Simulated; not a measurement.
Th: one input, then a changed one

The geometry is COD entry 9008485, unchecked; take it as a test cell. The listed cell was then made from it by scaling, straining or moving an atom.

First run: DFT, PBE, all-electron LAPW, scalar-relativistic.

Command: `dft run input.yaml --threads 1 --pin off --max-ram 2048MiB --backend cpu --events-out ev --progress --plain --runs-dir out` The run took about 16 s on 1 thread of a shared machine.

```yaml
crystal:
  lattice:
    - [0.0, 2.6082092117, 2.6082092117]
    - [2.6082092117, 0.0, 2.6082092117]
    - [2.6082092117, 2.6082092117, 0.0]
  atoms:
    - { symbol: Th, position: [0.0, 0.0, 0.0] }
kpoints:
  mp_grid: { grid: [11, 11, 11] }
scf:
  occupations: { method: fermi_dirac, width: 0.05 }
hamiltonian:
  xc: pbe
  pseudopotentials: { kind: all_electron, lapw: { basis_error: 0.001 } }
output:
  forces: true
  stress: true
relax:
  f_tol: 0.005
  max_steps: 80
  cell: {}
```

Result: converged; relaxed volume 32.133 Å³/atom; 22 SCF iterations in all.

Spin–orbit coupling is left out, though it moves levels of the heavy atoms by tenths of an eV or more.

The input is then changed:

```diff
@@ -11,5 +11,5 @@
   occupations: { method: fermi_dirac, width: 0.05 }
 hamiltonian:
-  xc: pbe
+  xc: r2scan
   pseudopotentials: { kind: all_electron, lapw: { basis_error: 0.001 } }
 output:
@@ -20,3 +20,4 @@
   max_steps: 80
   cell: {}
+accuracy: medium
```

Problem. Predict the outcome of the changed run.

Solution. It converged; relaxed volume 32.031 Å³/atom; 24 SCF iterations in all.

The results part of its log:

```
basis re-selected at this cell: Δ(F+E_penalty+E_count) = +1.773e-6 eV, ΔP = -0.000 GPa vs the last step (what re-selecting the basis moved, after the strain that the cell walked since its last selection, with what the two solves' SCF thresholds leave and, on support functions, any second-order correction that the steps lacked; it is no measure of the basis error at this ecutwfc). This SCF's stress stands 3.70e-3 GPa from its target on what of the cell is left free (relax.cell.stress_tol is 5.00e-2 GPa) and its largest allowed force component is 0.00e0 eV/Å (relax.f_tol is 5.00e-3 eV/Å): within both
SCF converged after 2 iterations
Free energy (F): -719390.167685 eV
Harris-Foulkes:  -719390.167684 eV  (|F-HF|=2.77e-8)
Internal energy: -719390.154836 eV  (E = F + TS)
E sigma→0 (E₀):  -719390.161260 eV
Entropy (-TS):   -0.012848 eV (-12.848 meV/atom)
Fermi energy:    21.334375 eV
--- Per-component energies (eV) ---
  E_band       = -1577.114447
  E_kinetic    = 858822.625862
  E_xc         = -12526.605368
  E_electrostatic = -1565686.175330  (all electrons and nuclei)
  E_smearing   = -0.012848  (= −TS)
  E_closure    = 0.000000  (closes the sum)
  Σ components = -719390.167685   (vs F -719390.167685, Δ=0.00e0)
  Basis errors (estimates in eV, not in F): energy 6.7e-4 per atom: plane waves 6.2e-4 (3.0e-4 summed), levels above the bands 7.7e-19, relativity 3.8e-7, radial functions 4.3e-5, core shells 1.5e-6; eigenvalues (radial functions only) 1.9e-7; not estimated: angular momenta, meshes, grids; target (lapw.basis_error) 1.0e-3; muffin-tin radii Th 1.729 Å
--- Forces (eV/Å), atoms counted from 1 ---
  atom   1  Th    -0.00000000     0.00000000    -0.00000000
  max |Σ_I F_I| component: 1.73e-31 eV/Å
--- Stress (GPa, compression-positive) ---
       -0.003702      -0.000000      -0.000000
       -0.000000      -0.003702      -0.000000
       -0.000000      -0.000000      -0.003702
  P = ⅓ Tr σ = -0.0037 GPa (-0.037 kbar)
--- Relaxed structure (3 steps of the walk, 3 accepted, 1 SCFs on fresh bases) ---
  F+E_penalty+E_count = -719390.16768451 eV   max|allowed force component| = 0.000e0 eV/Å   (the final SCF, on the basis selected at the relaxed cell)
  cell:  # Å, volume = 32.0306 Å³
    - [-1.9235029424180852e-33, 2.5206447616340113, 2.5206447616340113]
    - [2.5206447616340113, -9.211477253219059e-34, 2.5206447616340113]
    - [2.5206447616340113, 2.5206447616340113, -1.2141316172134023e-33]
  atoms:
    - { symbol: Th, position: [0.0, 0.0, 0.0] }
```
